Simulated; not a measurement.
Input and command of a calculation (plane waves; scalar-relativistic PAW potentials unless the input names others):

```yaml
crystal:
  lattice:
    - [-1.61426265, 1.61426265, 1.69704535]
    - [1.61426265, -1.61426265, 1.69704535]
    - [1.61426265, 1.61426265, -1.69704535]
  atoms:
    - { symbol: Ag, position: [0.0, 0.0, 0.0] }
basis:
  ecutwfc: 420
kpoints:
  mp_grid: { grid: [20, 20, 20] }
hamiltonian:
  xc: lda
scf:
  occupations: { method: gaussian, width: 0.15 }
  max_iter: 1
output:
  forces: true
  eigenvalues: true
  stress: true
```

```bash
dft run input.yaml --threads 1 --pin off --max-ram 2560MiB --backend cpu --events-out ev --progress --plain --runs-dir out
```

Abridged log:
```
Pseudopotentials: kind: paw
Pseudopotential: Ag, paw, valence charge 19, recommended cutoff 420 eV (normal)
Functional definition: SPW92
Crystal: 1 atom, lattice volume = 17.689 Å³
Basis set: ecut = 420 eV, 337 PW (Γ)
Bands: 14, of which v1, the nominal top of the filled ones, is band 10 counted from 1 (9 counted from 0)
Symmetry: 16 space group operations
Space group: I4/mmm (ITA 139), of the structure as read, at distance tolerance 2.6e-5 Å
k-points: 641 of 8000
Initial density: superposition of atomic densities (neutral atoms: chi_scale 0, normalization atom), corrected by the library's trained network
Initial wavefunctions: pseudopotential atomic-orbital guess
Functional: x = slater, c = lda
SCF iter   1: F=—  HF=-7458.069870 eV  |F-HF|=—  |Δ(HF+E_count)|=         —  Δρ=1.43e-2  dr2=3.08e-2  ethr=1.77e-3  ⟨swp⟩=3.6  Hψ=86397  notcnv=0
```

Question: Find the fault.

Answer: The fault is too few SCF iterations (scf.max_iter: not typed → 1, the first being the value of the sound run). Setting it back cures it. The log, from which this was withheld above, says: «Error: did not converge after 1 iterations: dr2 = 3.08e-2 (threshold 1.00e-7), under the density mixer `msr1`, which `scf.mixing.algorithm: auto` chose by the deck's other keys (type `scf.mixing.algorithm: msr1` to keep it); raise `scf.max_iter`, which need not help a stalled SCF, or adjust the mixing (`scf.mixing`) or, under a smearing, its width (`scf.occupations.width` …» The run stopped without converging. A reference run from the same start on usual settings converged with pressure -9.67 GPa, largest force 0.000 eV/Å, no gap on the mesh.

Time: 2.9 s on 1 thread of AMD EPYC 7R43 64-Core Processor (Zen 3), on a shared host, peak memory 0.39 GiB.